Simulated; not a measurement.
**How EuTe answers to pressure**

```cif
data_structure
_symmetry_space_group_name_H-M 'Fm-3m'
_symmetry_Int_Tables_number 225
_cell_length_a 6.5840
_cell_length_b 6.5840
_cell_length_c 6.5840
_cell_angle_alpha 90.000
_cell_angle_beta 90.000
_cell_angle_gamma 90.000
_cell_volume 285.41
loop_
_atom_site_label
_atom_site_type_symbol
_atom_site_symmetry_multiplicity
_atom_site_Wyckoff_symbol
_atom_site_fract_x
_atom_site_fract_y
_atom_site_fract_z
_atom_site_occupancy
Eu1 Eu 4 a 0.00000 0.00000 0.00000 1
Te1 Te 4 b 0.50000 0.00000 0.00000 1
```

The runs use the primitive cell with vectors (0.000, 3.292, 3.292), (3.292, 0.000, 3.292), (3.292, 3.292, 0.000) Å, to which the k mesh refers.

The cell is COD entry 9008635, as deposited and not checked against the literature; nothing was relaxed.

Semilocal functionals without a Hubbard term describe localised f shells poorly; where the shell is localised, the real material differs.

The magnetic state is the one reached from the start moments; no search over orders was made, so it needn't be the ground state.

Spin–orbit coupling is left out, though it moves levels of the heavy atoms by tenths of an eV or more.

Level of theory: DFT, PBE, all-electron LAPW, scalar-relativistic.

The runs use a Γ-centred 11×11×11 k mesh, Fermi–Dirac smearing of 0.05 eV, basis error target 0.5 meV/atom, spin-polarised from start moments Eu1 7 μB.

The cell is scaled evenly with fractional coordinates held.

| V/V(cell) | P (GPa) | cell moment (μB) |
| --- | --- | --- |
| 0.9405 | 1.51 | 6.988 |
| 0.9800 | 0.02 | 6.994 |
| 1.0000 | -0.62 | 6.997 |
| 1.0200 | -1.19 | 6.998 |

Problem. From the rows at 0.9800 and 1.0200, what is the bulk modulus at the cell's volume?

Solution. B = −ΔP/Δln V = −[(-1.19) − (0.02)]/0.04001 = 30.2 GPa.

Problem. How does the moment scale with volume?

Solution. dln M/dln V = ln(6.998/6.994)/0.04001 = 0.01: the moment hardly moves, as with a saturated or integer moment.

Problem. Predict the row at V/V(cell) = 1.0600. How far is a linear estimate of P off?

Solution. P = -2.18 GPa, moment 7.000 μB. The linear estimate P(cell) − B ln(V/V(cell)) = -2.38 GPa misses by 0.20 GPa, since the modulus falls on expansion.

Cost: 5 timed runs behind this (inputs of 2 atoms) took 64 to 84 s of wall time each (median 76 s), on one thread (processor not recorded). Launch command: `dft run input.yaml --threads 1 --pin off --max-ram 3072MiB --backend cpu --events-out ev --progress --plain --runs-dir out`. The program was a development build.
